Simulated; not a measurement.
An input:

```yaml
crystal:
  lattice:
    - [-2.2755, 2.2755, 2.2755]
    - [2.2755, -2.2755, 2.2755]
    - [2.2755, 2.2755, -2.2755]
  atoms:
    - { symbol: Eu, position: [0.0, 0.0, 0.0], spin: 7.0 }
hamiltonian:
  xc: lda
  pseudopotentials:
    kind: paw
    paw:
      Eu: "pseudopotentials/Eu.paw"
basis:
  ecutwfc: 420
  fft_grid_basis: typed
kpoints:
  mp_grid: { grid: [10, 10, 10], shift: [0, 0, 0] }
magnetization:
  spin_polarized: true
scf:
  occupations: { method: fermi_dirac, width: 0.05 }
relax:
  max_steps: 60
  f_tol: 0.01
  cell: {}
```

Output

```
Warning: the record states the generating functional pbe (its physics header spells it `PBE`), which answers neither for hamiltonian.xc's functional nor for the lda family's — results may be inconsistent (PPs are generated against a specific XC)
Engine: dft, aarch64-unknown-linux-gnu
Pseudopotentials: kind: paw
Pseudopotential: Eu, paw, valence charge 17, recommended cutoff 420 eV (normal) 
Functional definition: SPW92
  exchange = slater_x
  correlation = pw_c
Crystal: 1 atoms, lattice volume = 47.129 Å³
Basis set: ecut = 420 eV, 935 PW (Γ)
Bands: 16, of which v1, the nominal top of the filled ones, is band 9 counted from 1 (8 counted from 0)
Symmetry: 48 space group operations
Space group: Im-3m (ITA 229), of the structure as read, at distance tolerance 3.6e-5 Å
Magnetic group: BNS 229.140 (UNI 1642), of the structure as read, at distance tolerance 3.6e-5 Å
k-points: 47 of 1000
Non-local potential: Eu, projectors of the file, l = 0: 3, l = 1: 2, l = 2: 2, l = 3: 3
PAW form: soft (Blöchl's): semilocal exchange-correlation on the pseudo side does not see the compensation charge
PAW frozen core: Eu, regenerated for the run's functional, and the local potential with it (the file was generated under x = pbe(κ = 0.804, μ = 0.2195149727645171), c = pbe(β = 0.06672455060314922))
PAW one-centre angular grid: Eu, 590 points (default); XC on 64 Gauss nodes
Initial density: superposition of atomic densities (chi_scale 0.1, normalization cell)
Starting moments: Σ|m| = 7 μB on 1 of 1 site
Initial wavefunctions: pseudopotential atomic-orbital guess
Functional: x = slater, c = lda
iter 1 solved again at ethr=2.57e-3 eV; its pass at ethr=3.10e-3 eV (dr2=4.37e-1 eV) is discarded
SCF iter   1: F=—  HF=-8564.555546 eV  |F-HF|=—  |Δ(HF+E_count)|=         —  Δρ=4.90e-2 (↑4.90e-2 ↓1.75e-2)  dr2=4.37e-1  dr2_m=4.47e-1  M=7.165 μB ∫|m|=7.165 μB  β_m=0.30  ethr=2.57e-3  ⟨swp⟩=1.0  Hψ=8882  notcnv=0
Mixer restart at iter 1: flushing history
spin=Collinear: Kerker preconditioning applied to the charge; magnetization (m = ρ↑ − ρ↓) channel mixes plain (no charge-response kernel on spin).
SCF iter   2: F=—  HF=-8564.799070 eV  |F-HF|=—  |Δ(HF+E_count)|=   2.44e-1  Δρ=2.98e-2 (↑2.98e-2 ↓1.22e-2)  dr2=1.38e-1  dr2_m=1.81e-1  M=7.156 μB ∫|m|=7.156 μB  β_m=0.46  ethr=2.57e-3  ⟨swp⟩=3.0  Hψ=3030  notcnv=0
SCF iter   3: F=—  HF=-8565.143051 eV  |F-HF|=—  |Δ(HF+E_count)|=   3.44e-1  Δρ=1.64e-2 (↑1.64e-2 ↓3.98e-3)  dr2=7.46e-2  dr2_m=4.11e-2  M=7.200 μB ∫|m|=7.200 μB  β_m=0.72  ethr=8.10e-4  ⟨swp⟩=2.7  Hψ=3514  notcnv=0
SCF iter   4: F=—  HF=-8565.445483 eV  |F-HF|=—  |Δ(HF+E_count)|=   3.02e-1  Δρ=5.13e-3 (↑5.13e-3 ↓2.79e-3)  dr2=3.52e-2  dr2_m=1.74e-3  M=7.286 μB ∫|m|=7.286 μB  β_m=0.86  ethr=4.39e-4  ⟨swp⟩=3.3  Hψ=3987  notcnv=0
...
SCF iter   5: F=—  HF=-8565.640930 eV  |F-HF|=—  |Δ(HF+E_count)|=  3.60e-10  Δρ=3.69e-7 (↑3.69e-7 ↓1.63e-7)  dr2=3.66e-11  dr2_m=8.65e-12  M=7.188 μB ∫|m|=7.188 μB  β_m=0.88  ethr=1.17e-12  ⟨swp⟩=2.0  Hψ=2220  notcnv=0
SCF iter   6: F=—  HF=-8565.640930 eV  |F-HF|=—  |Δ(HF+E_count)|=  1.89e-10  Δρ=3.52e-7 (↑3.52e-7 ↓5.20e-8)  dr2=3.52e-11  dr2_m=1.01e-11  M=7.188 μB ∫|m|=7.188 μB  β_m=0.94  ethr=1.00e-12  ⟨swp⟩=2.0  Hψ=2148  notcnv=0
SCF iter   7: F=—  HF=-8565.640930 eV  |F-HF|=—  |Δ(HF+E_count)|=  7.46e-11  Δρ=1.97e-7 (↑1.97e-7 ↓2.69e-8)  dr2=1.20e-11  dr2_m=3.22e-12  M=7.188 μB ∫|m|=7.188 μB  β_m=0.97  ethr=1.00e-12  ⟨swp⟩=2.1  Hψ=2107  notcnv=0
SCF iter   8: F=—  HF=-8565.640930 eV  |F-HF|=—  |Δ(HF+E_count)|=  2.73e-11  Δρ=9.30e-9 (↑9.30e-9 ↓5.65e-9)  dr2=6.43e-14  dr2_m=3.90e-15  M=7.188 μB ∫|m|=7.188 μB  β_m=0.99  ethr=1.00e-12  ⟨swp⟩=2.3  Hψ=2181  notcnv=0
SCF iter   9: F=-8565.640930 eV  HF=-8565.640930 eV  |F-HF|=0.00e0  |Δ(HF+E_count)|=  3.64e-12  Δρ=3.62e-8 (↑3.62e-8 ↓2.29e-9)  dr2=3.73e-13  dr2_m=1.09e-13  M=7.188 μB ∫|m|=7.188 μB  ethr=1.00e-12  ⟨swp⟩=4.1  Hψ=5384  notcnv=0
SCF 8 converged in 9 iterations: F = -8565.640930 eV  dr2 = 3.73e-13
relax step   8: F+E_penalty+E_count = -8565.64093013 eV  Δ(F+E_penalty+E_count) = +1.252e-4 eV  max|allowed force component| = 0.000e0 eV/Å  Δτ_max = 0.0000 Å  P = -0.013 GPa  Ω = 34.684 Å³  stress off target by 1.30e-2 GPa  SCF on the basis re-selected at this cell (its energy is not comparable with the rows above)  (9 SCF iters)
basis re-selected at this cell: Δ(F+E_penalty+E_count) = +1.252e-4 eV, ΔP = -0.000 GPa vs the last step (what re-selecting the basis moved, of the pressure what is left beyond the Pulay correction that the steps carried, after the strain that the cell walked since its last selection, with what the two solves' SCF thresholds leave and, on support functions, any second-order correction that the steps lacked; it is no measure of the basis error at this ecutwfc). This SCF's stress stands 1.30e-2 GPa from its target on what of the cell is left free (relax.cell.stress_tol is 5.00e-2 GPa) and its largest allowed force component is 0.00e0 eV/Å (relax.f_tol is 1.00e-2 eV/Å): within both
SCF converged after 9 iterations
Magnetization: 7.1884 μB (12.0942 up, 4.9058 down)
Absolute magnetization: 7.1884 μB (∫|ρ↑−ρ↓|, with the PAW one-centre terms)
Spin contamination: 0.0050 ħ² per cell (⟨S²⟩ above its minimum at these occupations)
Per-site moments (μB) at R_I (Å): [(6.938940335012781, 1.4678276408000297)]
Free energy (F): -8565.640930 eV
Harris-Foulkes:  -8565.640930 eV  (|F-HF|=0.00e0)
Internal energy: -8565.629243 eV  (E = F + TS)
E sigma→0 (E₀):  -8565.635086 eV
Entropy (-TS):   -0.011687 eV (-11.687 meV/atom)
Fermi energy:    11.105513 eV
--- Per-component energies (eV) ---
  E_band       = -11.020094
  E_kinetic    = 354.248127
  E_local      = -1968.151601  (includes V_loc(G=0)·N_el)
  E_nonlocal   = 475.757434
  E_hartree    = 777.419693
  E_xc         = -176.482958
  E_vxc        = -203.496801  (∫ρ·V_xc dr)
  E_paw        = -6186.623783  (= ΣΔE_a)
  E_vpaw       = -224.216672  (= ΣTr[D̂ρ^β])
  E_aug_tail   = -0.000000  (compensation charges beyond the density's cutoff)
  E_ewald      = -1842.931043
  E_core_change = 1.134888  (= ΣΔE_core)
  E_smearing   = -0.011687  (= −TS)
  E_closure    = 0.000000  (closes the sum)
  Σ components = -8565.640930   (vs F -8565.640930, Δ=0.00e0)
--- Forces (eV/Å), atoms counted from 1 ---
  atom   1  Eu    -0.00000000    -0.00000000    -0.00000000
  max |Σ_I F_I| component: 3.39e-32 eV/Å
--- Stress (GPa, compression-positive) ---
       -0.013026      -0.000000      -0.000000
       -0.000000      -0.013026      -0.000000
       -0.000000       0.000000      -0.013026
  P = ⅓ Tr σ = -0.0130 GPa (-0.130 kbar)
--- Relaxed structure (6 steps of the walk, 6 accepted, 2 SCFs on fresh bases) ---
  F+E_penalty+E_count = -8565.64093013 eV   max|allowed force component| = 0.000e0 eV/Å   (the final SCF, on the basis selected at the relaxed cell)
  cell:  # Å, volume = 34.6842 Å³
    - [-2.054425899490595, 2.054425899490595, 2.054425899490595]
    - [2.054425899490595, -2.054425899490595, 2.054425899490595]
    - [2.054425899490595, 2.054425899490595, -2.054425899490595]
  atoms:
    - { symbol: Eu, position: [0.0, 0.0, 0.0] }
```

With an open f shell the SCF can settle in more than one state.

The run behind this took 16 s (wall time) on 4 threads (processor not recorded). The program was a development build.
